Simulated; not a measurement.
The cell is the one relaxed in the Materials Project (mp-11233), not relaxed further here; entries there can be hypothetical.

ZrAl: DFT, PBE, all-electron PAW with datasets made for the crystal, scalar-relativistic.

```yaml
crystal:
  lattice:
    - [1.6893391138, -5.4478354898, 0.0]
    - [1.6893391138, 5.4478354898, 0.0]
    - [0.0, 0.0, 4.26310547]
  atoms:
    - { symbol: Zr, position: [0.15932134, 0.84067866, 0.75] }
    - { symbol: Zr, position: [0.84067866, 0.15932134, 0.25] }
    - { symbol: Al, position: [0.42872252, 0.57127748, 0.75] }
    - { symbol: Al, position: [0.57127748, 0.42872252, 0.25] }
kpoints:
  mp_grid: { grid: [11, 11, 9] }
  band_path:
    path:
      - [0.0, 0.0, 0.0]
      - [-0.5, 0.5, 0.0]
      - [-0.2740395157, 0.7259604843, 0.0]
      - [0.2740395157, 0.2740395157, 0.0]
      - [0.0, 0.0, 0.0]
      - [0.0, 0.0, 0.5]
      - [0.2740395157, 0.2740395157, 0.5]
      - [-0.2740395157, 0.7259604843, 0.5]
      - [-0.5, 0.5, 0.5]
    npoints: 8
scf:
  occupations: { method: fermi_dirac, width: 0.05 }
hamiltonian:
  xc: pbe
  pseudopotentials: { kind: all_electron, datasets: crystal }
output:
  forces: true
  stress: true
  eigenvalues: true
  efg: { contact_densities: true }
```

Output:

```
hamiltonian.pseudopotentials.datasets: crystal makes datasets for this crystal and solves the spheres of its atoms anew in each pass: cutoff 220.0 eV, the density's 880.0 eV; for an error of 0.50 meV an atom under PBE, 2.0 meV for the cell; an energy difference from a run of another recipe may be off by several times the error for the cell, under r2SCAN by more, where some 0.1 meV an atom stays at smaller errors; Al in spheres of 1.318 Å, 3 of its electrons in bands, 8 on its site; Zr in spheres of 1.376 Å, 12 of its electrons in bands; only band paths and densities of states list, in semicore columns, the levels of the semicore shells that are solved separately: 2s of Al, 2p of Al
Zr: output.efg is read without spin–orbit coupling, which moves field gradients at and beside such atoms by some per cent and up to a factor of two; PAW files take it under magnetization.noncollinear and magnetization.spin_orbit
Engine: dft
Pseudopotentials: kind: all_electron
Pseudopotential: Zr, paw, valence charge 12, recommended cutoff 220 eV (normal), Koelling and Harmon's equation, gaussian nucleus
Pseudopotential: Al, paw, valence charge 11, recommended cutoff 220 eV (normal), Koelling and Harmon's equation, gaussian nucleus
Functional definition: PBE
  parameter kappa = 0.804
  parameter beta = 0.06672455060314922
  exchange = pbe_x(kappa = kappa, mu = beta*pi^2/3)
  correlation = pbe_c(beta = beta)
Crystal: 4 atoms, lattice volume = 78.469 Å³
Basis set: ecut = 220 eV, 575 PW (Γ), exchange–correlation on 60×60×48 points (8 copies of the dense FFT grid, shifted against one another)
Bands: 19, of which v1, the nominal top of the filled ones, is band 15 counted from 1 (14 counted from 0)
Symmetry: 8 space group operations
Space group: Cmcm (ITA 63), of the structure as read, at distance tolerance 4.3e-5 Å
k-points: 180 of 1089
Non-local potential: Zr, projectors of the file, l = 0: 2, l = 1: 2, l = 2: 2
Non-local potential: Al, projectors of the file, l = 0: 1, l = 1: 1
PAW form: soft (Blöchl's): semilocal exchange-correlation on the pseudo side does not see the compensation charge
PAW one-centre angular grid: Zr, 590 points (default); XC on its mesh's 1891 points in the sphere
PAW one-centre angular grid: Al, 110 points (default); XC on its mesh's 1989 points in the sphere
Initial density: superposition of atomic densities (neutral atoms: chi_scale 0, normalization atom)
Initial wavefunctions: pseudopotential atomic-orbital guess
Functional: x = pbe(κ = 0.804, μ = 0.2195149727645171), c = pbe(β = 0.06672455060314922)
iter 1 solved again at ethr=3.35e-3 eV; its pass at ethr=1.00e-1 eV (dr2=1.00e0 eV) is discarded
SCF iter   1: F=—  HF=-209071.412754 eV  |F-HF|=—  |Δ(HF+E_count)|=         —  Δρ=3.09e-2  dr2=1.07e0  ethr=3.35e-3  ⟨swp⟩=3.1  Hψ=18847  notcnv=0
preconditioner: auto → Kerker (q_TF=auto, 2.324 Å⁻¹)  [metal: Δε(μ)=0.005 eV  Ē_g=4.465 eV  σ=0.050 eV  W_gap=0.02  n_scr=14 (ndim 8)  ℏωp=15.7 eV  f_vac=0.000  D(μ)=2.76/eV (n_scr^D=22)]
SCF iter   2: F=—  HF=-209071.218415 eV  |F-HF|=—  |Δ(HF+E_count)|=   1.94e-1  Δρ=1.90e-2  dr2=4.03e-1  ethr=3.35e-3  ⟨swp⟩=2.0  Hψ=6845  notcnv=0
SCF iter   3: F=—  HF=-209071.161860 eV  |F-HF|=—  |Δ(HF+E_count)|=   5.66e-2  Δρ=5.69e-3  dr2=4.54e-2  ethr=1.34e-3  ⟨swp⟩=4.1  Hψ=10547  notcnv=0  defer=5
SCF iter   4: F=—  HF=-209071.161049 eV  |F-HF|=—  |Δ(HF+E_count)|=   8.11e-4  Δρ=2.11e-3  dr2=6.46e-3  ethr=1.51e-4  ⟨swp⟩=3.0  Hψ=6969  notcnv=0  defer=20
iter 5 solved again at ethr=1.50e-6 eV; its pass at ethr=2.15e-5 eV (dr2=4.49e-4 eV) is discarded
SCF iter   5: F=—  HF=-209071.161772 eV  |F-HF|=—  |Δ(HF+E_count)|=   7.23e-4  Δρ=7.50e-4  dr2=4.93e-4  ethr=1.50e-6  ⟨swp⟩=2.7  Hψ=15795  notcnv=0  defer=8
SCF iter   6: F=—  HF=-209071.161591 eV  |F-HF|=—  |Δ(HF+E_count)|=   1.81e-4  Δρ=3.14e-4  dr2=9.95e-5  ethr=1.50e-6  ⟨swp⟩=2.0  Hψ=6193  notcnv=0  defer=5
SCF iter   7: F=—  HF=-209071.161560 eV  |F-HF|=—  |Δ(HF+E_count)|=   3.20e-5  Δρ=3.37e-5  dr2=1.06e-6  ethr=3.32e-7  ⟨swp⟩=3.0  Hψ=7131  notcnv=0  defer=4
SCF iter   8: F=—  HF=-209071.161559 eV  |F-HF|=—  |Δ(HF+E_count)|=   5.28e-8  Δρ=1.70e-5  dr2=4.38e-7  ethr=3.55e-9  ⟨swp⟩=4.2  Hψ=9074  notcnv=0
SCF iter   9: F=-209071.161559 eV  HF=-209071.161559 eV  |F-HF|=4.82e-8  |Δ(HF+E_count)|=   1.48e-7  Δρ=5.49e-6  dr2=6.15e-8  ethr=1.46e-9  ⟨swp⟩=2.8  Hψ=6451  notcnv=0  defer=1
SCF 1 converged in 9 iterations: F = -209071.161560 eV  dr2 = 6.15e-8
  Residual-converged pass: ⟨swp⟩=4.4  Hψ=10183  notcnv=0  max |occ|·‖R‖ = 6.7e-6 eV (tolerance 6.7e-6 eV)  dr2=4.72e-8  dr2_onsite=1.43e-8  max |Δocc| = 4.6e-9
  greatest PAW one-centre occupation: 0.996 electrons in one spin orbital (limit 2), on the Zr atom at site 1 (counted from 0), in its partial waves of l = 0
NSCF: frozen V_eff on 65 k-points
SCF converged after 9 iterations
Free energy (F): -209071.161560 eV
Harris-Foulkes:  -209071.161560 eV  (|F-HF|=4.82e-8)
Internal energy: -209071.136678 eV  (E = F + TS)
E sigma→0 (E₀):  -209071.149119 eV
Entropy (-TS):   -0.024882 eV (-6.221 meV/atom)
Past the cutoff: the bands carry plane waves up to 1.75 times it, of which those up to 1.5 times it add -0.000273 eV an atom, each by itself; the spheres take 0.000216 eV an atom off the energy for waves past 1.75 times it
By the cutoff:   a pressure is off by up to 0.006 GPa (1.2 times the spheres' own share and the shells' term, over an atom's volume, and 0.004 GPa: a bound that held against runs at twice the plane waves)
Past the cutoffs: a stress includes 0.0022 GPa for waves and charges beyond them, in addition to the slope of what the spheres take
In the spheres:  the bands' charges fall short by 6.7e-7 e at most (sound up to 1e-3), those of shells solved beside the bands by 2.5e-8 e (sound up to 5e-4)
Fermi energy:    12.876860 eV
--- Per-component energies (eV) ---
  The terms above E_closure are by the made datasets' own strengths, without shells solved beside the bands.
--- Forces (eV/Å), atoms counted from 1 ---
  atom   1  Zr     0.00000000    -0.05468094     0.00000000
  atom   2  Zr     0.00000000     0.05468094     0.00000000
  atom   3  Al     0.00000000     0.04360974     0.00000000
  atom   4  Al     0.00000000    -0.04360974     0.00000000
  max |Σ_I F_I| component: 1.39e-17 eV/Å
--- Stress (GPa, compression-positive) ---
        0.479909       0.000000       0.000000
        0.000000       0.656444       0.000000
        0.000000       0.000000       0.913718
  P = ⅓ Tr σ = 0.6834 GPa (6.834 kbar)
  It holds what live shells' own plane waves past their cutoff add
--- PAW observables at the nuclei: V_zz in 10²¹ V/m², potentials from the cell's mean, atoms counted from 1 ---
  atom   1  Zr V_zz =    -8.261971   η = 0.5575   by run symmetry: allowed
            electrostatic potential = -5925.550077 V   contact ρ = 490587.842943 e/Å³
  atom   2  Zr V_zz =    -8.261971   η = 0.5575   by run symmetry: allowed
            electrostatic potential = -5925.550077 V   contact ρ = 490587.842943 e/Å³
  atom   3  Al V_zz =    +2.060318   η = 0.2676   by run symmetry: allowed
            electrostatic potential = -1233.812258 V   contact ρ = 10092.072147 e/Å³
  atom   4  Al V_zz =    +2.060318   η = 0.2676   by run symmetry: allowed
            electrostatic potential = -1233.812258 V   contact ρ = 10092.072147 e/Å³
--- Band table (eV; the first three rows and the last of 180) ---
  k-point 0: bands = ["-35.6064", "-35.5527", "-13.7818", "-13.7615", "-13.5533", "-13.5483", "-13.4592", "-13.3510", "4.6703", "8.4374", "10.8409", "11.2103", "11.4181", "12.9339", "14.0319", "14.3147", "14.7188", "14.9190"]
  k-point 1: bands = ["-35.6047", "-35.5542", "-13.7866", "-13.7629", "-13.5563", "-13.5467", "-13.4558", "-13.3541", "4.7847", "8.4555", "10.7445", "10.8992", "11.7075", "12.7713", "13.9571", "14.0962", "14.8222", "14.9217"]
  k-point 2: bands = ["-35.5997", "-35.5585", "-13.7972", "-13.7687", "-13.5617", "-13.5442", "-13.4458", "-13.3629", "5.1199", "8.3724", "10.2446", "11.0402", "11.9202", "12.4086", "13.8097", "13.9226", "14.4681", "15.0167"]
  k-point 179: bands = ["-35.5826", "-35.5741", "-13.8344", "-13.8224", "-13.5277", "-13.5251", "-13.4135", "-13.3933", "6.7760", "7.5122", "9.3010", "10.0763", "12.3692", "12.9348", "14.1384", "14.1989", "14.2729", "14.4910"]
```

Timing: the run behind this (4 atoms in its input) took 42 s of wall time on one thread (processor not recorded). The program was a development build.
